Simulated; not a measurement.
# Mg: the effect of functional

The system is Mg.

```xyz
4
Lattice="3.1768 0.0000 0.0000 -1.5884 2.7512 0.0000 0.0000 0.0000 10.3189" Properties=species:S:1:pos:R:3 pbc="T T T"
Mg    1.5884    0.9171    7.7391
Mg    0.0000    0.0000    5.1594
Mg    0.0000    1.8341    2.5797
Mg    0.0000    0.0000    0.0000
```

Alike in all runs:

| Quantity | Value |
| --- | --- |
| Program | unnamed code |
| Task | band structure |
| Potentials or basis | all-electron LAPW, scalar-relativistic |
| Basis error allowed | 0.002 eV/atom |
| k mesh | 10 × 10 × 3 |
| Occupations | fermi-dirac, width 0.05 eV |
| Spin | no spin polarisation |

```csv
functional,cutoff,pressure (GPa)
PBEsol,95 eV (chosen from the basis error),0.2
LDA,96 eV (chosen from the basis error),?
r2SCAN,95 eV (chosen from the basis error),0.2
PBE,95 eV (chosen from the basis error),0.9
```

Question: What does the run with functional LDA give?

Answer: Pressure -1.3 GPa.

Timing: 4 timed runs behind this (inputs of 4 atoms) took 3.8 to 4.7 s of wall time each, on 2 threads of Arm Neoverse V1. Among them: LDA band structure, 3.8 s; r2SCAN band structure, 4.7 s. Each time covers all that its run computed. The hosts were shared, and the program was a development build.
